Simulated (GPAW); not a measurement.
C:

```
C
1.0
     2.52211    0.00000    0.00000
     1.26105    2.18421    0.00000
     1.26105    0.72807    2.05929
C
2
Direct
  0.49248 0.38838 0.46666
  0.75752 0.86162 0.78334
```

This isn't the form of C at room conditions, which is graphite.

The cell isn't the ideal one: all atoms moved at random, sigma 0.25 Å a component.

* Program: GPAW 26.7.0
* Task: relaxation of the atoms
* Functional: vdW-DF-cx
* Potentials or basis: GPAW PAW data sets (gpaw-data 1.2.1)
* Cutoff: 800 eV
* Basis: pw
* k mesh: 11 × 11 × 11
* Occupations: fermi-dirac, width 0.05 eV
* Spin: no spin polarisation

At the start: volume 5.67 Å³/atom.

Question: Where does the relaxation end?

Answer: Over 11 steps the energy falls by 1956.8 meV/atom; space group Fd-3m (No. 227, to 0.05 Å).

Step by step:
| step | energy change (eV) | largest force (eV/Å) |
| --- | --- | --- |
| 1 | 0.0000 | 15.8614 |
| 2 | -1.5390 | 5.7261 |
| 3 | -1.9908 | 3.4171 |
| 4 | -2.4958 | 5.3931 |
| 5 | -3.1635 | 8.0665 |
| 6 | -3.6336 | 4.8131 |
| 7 | -3.7970 | 3.0782 |
| 8 | -3.8527 | 2.1511 |
| 9 | -3.9121 | 0.3315 |
| 10 | -3.9135 | 0.0785 |
| 11 | -3.9136 | 0.0088 |

Final structure:
```
C
1.0
     2.52211    0.00000    0.00000
     1.26105    2.18421    0.00000
     1.26105    0.72807    2.05929
C
2
Direct
  0.49996 0.50005 0.50002
  0.75004 0.74995 0.74998
```

Caveat: the real-space grid changes only in steps as the cell moves; the PAW data sets were made with another functional, which shifts forces and pressure a little.

The vdW-DF-cx relaxation behind this (2 atoms in its input) took 13 min of wall time on one thread of Arm Neoverse V2. The host was shared with other jobs, which can slow a run.
